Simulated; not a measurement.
## Donors, acceptors and traps in ZrS₂ (P-3m1)

Plane-wave DFT, PBE, scalar-relativistic PAW potentials, cutoff 420 eV, no spin-orbit coupling; collinear spin where a cell may carry moments. Host ZrS₂ (P-3m1), Kohn–Sham gap 1.14 eV. Supercells of the given numbers of host atoms, atoms relaxed at the host's cell, one site and start each; cells this small leave errors of tenths of an eV. Charged cells carry image-charge and alignment terms; levels count from the valence band top.

| defect | host atoms | levels between neighbouring charges (eV) |
| --- | --- | --- |
| Hf on a Zr site (a) | 27 | (+1/0) under the valence top, (0/-1) over the conduction bottom |
| Ti on a Zr site (a) | 48 | (+1/0) under the valence top, (0/-1) over the conduction bottom |
| S vacancy (site d) | 48 | (+2/+1) 1.01, (+1/0) over the conduction bottom |

Question: Which charge does each defect take with the Fermi level 0.1 eV inside either band edge, and what does it do to the carriers?

Answer: A charge q is lowest where E(q) + qE_F is least, so a level marks the Fermi energy at which two charges cost the same; where a level to a lower charge lies under the one before it, the charge between is skipped.
- Hf on a Zr site (a): 0 near the valence top, 0 near the conduction bottom; neutral across this gap.
- Ti on a Zr site (a): 0 near the valence top, 0 near the conduction bottom; neutral across this gap.
- S vacancy (site d): +2 near the valence top, +1 near the conduction bottom; donor with its level within 0.2 eV of the conduction band or above it (partly filled band).

Where marked, a charge state leaves a partly filled band, of the host or of a defect level that is degenerate or spread by the small cell, so the level is doubtful. Only the charges computed compete, so others of either sign may be missing and a defect may be amphoteric. A level outside the gap means that the carrier costs less in a host band than on the defect. Shallow levels can't be resolved in cells this small, and a functional that widens the gap moves the band edges away from deep levels, so a level near an edge here may be deep in the real crystal.

Spin-orbit coupling, left out, matters for the members with heavy elements.

Cost: about 200 core-minutes for the runs cited, on Arm Neoverse V1, Intel Xeon Platinum 8488C (Sapphire Rapids), Arm Neoverse V2 (shared hosts).